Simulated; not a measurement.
## What DFT gives for K4P3

```xyz
14
Lattice="2.4989 5.5416 0.0000 2.4989 -5.5416 0.0000 0.0000 0.0000 -14.6378" Properties=species:S:1:pos:R:3 pbc="T T T"
K     2.4989   -0.2161  -10.9783
K     2.4989    0.2161   -3.6594
K     2.4989   -3.4114   -8.9345
K     2.4989    3.4114   -1.6156
K     2.4989    3.4114   -5.7033
K     2.4989   -3.4114  -13.0222
P     2.4989    4.2637  -12.8311
P     2.4989   -4.2637   -5.5122
P     2.4989   -4.2637   -1.8067
P     2.4989    4.2637   -9.1256
K     2.4989    0.0000   -7.3189
K     2.4989    0.0000    0.0000
P     2.4989    3.1521  -10.9783
P     2.4989   -3.1521   -3.6594
```

The numbers come from plane-wave PAW DFT: r2SCAN, no spin polarisation, 500 eV, 8×8×3 Γ-centred k points, fermi-dirac occupations (width 0.1 eV). Nothing was relaxed.

**Formation energy.** -0.52 eV an atom against the elements' usual phases (free molecules for gases, crystals otherwise, with no correction for O₂ or N₂), so it is bound against them; other compounds may still compete. Relaxing would lower it.
**Forces.** The largest is on P14 (and as large on other atoms): 0.20 eV/Å, components (0.00, 0.20, 0.00). It makes 121° with the line to a nearest neighbour, P9 at 2.16 Å.
**Electronic structure.** It is a metal, with about 4.6 states/eV a cell as the mean within 0.25 eV of the Fermi level, mostly P p (84 %).
**Stress.** The pressure is 0.9 GPa (compression positive), so with the atoms held at these fractions the cell would first expand.

Origin: a database entry at a rescaled volume.

Time and hardware: the run behind this (14 atoms in its input) took 4.6 min on one thread (processor not recorded). The program was a development build.
